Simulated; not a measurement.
TiBr2:

```
Br Ti
1.0
     3.62900    0.00000    0.00000
    -1.81450    3.14281    0.00000
     0.00000    0.00000    6.49200
Br Ti
2 1
Direct
  0.66667 0.33333 0.75000
  0.33333 0.66667 0.25000
  0.00000 0.00000 0.00000
```

Base run:

```yaml
Program: an electronic-structure code
Functional: PBEsol
Potentials_or_basis: built-in PAW
Cutoff: "420 eV (not typed: the program's choice for these potentials)"
k_mesh: 8 × 8 × 4
Occupations: fermi-dirac, width 0.05 eV
Spin: no spin polarisation
Hubbard_terms: Ti d U = 3 eV
```

Its results: band gap on the k mesh none (metal or under the smearing width); pressure -1.5 GPa; largest force 0.283 eV/Å.

**Question.** The run is repeated on the same cell with these changes: hubbard terms from Ti d U = 3 eV to Ti d U = 2 eV. What comes out?

**Answer.** Band gap on the k mesh none (metal or under the smearing width); pressure -2.8 GPa; largest force 0.296 eV/Å.

Caveats: the cell's inner coordinates are idealised or old, which leaves forces on the atoms; this functional lacks dispersion, which binds the layers, so the pressure and a relaxed spacing across them are unreliable; U without spin polarisation on a metal has little footing; the PAW data sets come from PBE, with cores solved anew for the run's functional, which leaves a small shift of forces and pressure.

Time and hardware: of two timed runs behind this (PBEsol+U band structure; inputs of 3 atoms), the shorter took 3.6 s of wall time and the longer 3.7 s, on 2 threads of Intel Xeon Platinum 8488C (Sapphire Rapids). Launch command: `dft run input.yaml --threads 2 --pin off --max-ram 5632MiB --backend cpu --events-out ev --progress --plain --runs-dir out`. The hosts were shared with other jobs. The program was a development build.
